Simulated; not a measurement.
A crystal relaxed with r2SCAN has space group P3_221 (No. 154) and a = 4.920 Å, c = 5.415 Å.

```json
{"atom": "Si", "site": "3a", "x": "0.4689", "y": "0.0000", "z": "0.6667"}
{"atom": "Xx", "site": "6c", "x": "0.4131", "y": "0.2692", "z": "0.7845"}
```

r2SCAN gives an indirect gap of 6.60 eV, from K to Γ; the least direct gap is 6.89 eV at Γ–A (0.10 of the way from Γ). The HSE06 gap is indirect, 7.78 eV (K to Γ), below the direct gap of 8.08 eV at Γ–A (0.10 of the way from Γ). With PBE the valence top lies at K and the conduction bottom at Γ, 5.95 eV higher; the smallest vertical gap, at Γ–A (0.10 of the way from Γ), is 6.23 eV. Meshes: r2SCAN 6×6×6, HSE06 6×6×4, PBE 6×6×6. r2SCAN's ε∞ is 2.4 along all three axes, to this precision.

Problem. Which element is Xx?
A. S
B. O
C. Te
D. Se

Solution. B. Xx is O: SiO2 (from a published structure). Si is surrounded by 4 O at 1.61–1.62 Å; O is surrounded by 2 Si at 1.61–1.62 Å.

Spin-unpolarised calculation; the starting structure is a published one, and the numbers are computed.

The meshes of the hybrids are coarse, so their gaps aren't converged to the digits shown.

Timing: 5 of the runs behind this (inputs of 9 atoms) needed 11 s to 2.5 min of wall time each (median 26 s), on 2 threads (processor not recorded). Among them: PBE band structure, 11 s; r2SCAN single point, 14 s; PBE relaxation, 26 s; r2SCAN relaxation, 39 s. This isn't a like-for-like benchmark. The program was a development build.
